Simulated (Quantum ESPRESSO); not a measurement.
The system is EuTiO3.

```xyz
5
Lattice="3.9050 0.0000 0.0000 0.0000 3.9050 0.0000 0.0000 0.0000 3.9050" Properties=species:S:1:pos:R:3 pbc="T T T"
Eu    0.0000    0.0000    0.0000
Ti    1.9525    1.9525    1.9525
O     1.9525    0.0000    1.9525
O     0.0000    1.9525    1.9525
O     1.9525    1.9525    0.0000
```

Program: Quantum ESPRESSO 7.5. Alike in all runs: task band structure; potentials or basis SSSP 1.3 efficiency PBE; spin collinear, ferromagnetic start; cell as given; k mesh 7 × 7 × 7; cutoff (eV) 748; smearing fermi-dirac 0.05 eV.

**Question.** Order these runs on this cell by their pressure, lowest first.
A. level PBE
B. level LDA; form of the LDA correlation PZ81
C. level PBEsol

**Answer.** B (-9.0 GPa), C (-3.9 GPa), A (3.0 GPa).

Caveats: a cell with one magnetic atom can't hold antiferromagnetic order, which such compounds often take; the potentials were made for another functional, which shifts forces and pressure (some runs).

Wall-clock times with 5 atoms in the input: LDA band structure, 3.8 min; PBEsol band structure, 4.4 min; PBE band structure, 4.8 min. They ran on 2 MPI ranks of Arm Neoverse V1. The times give a sense of scale, and aren't a controlled comparison. The hosts were shared, so the times are rough.
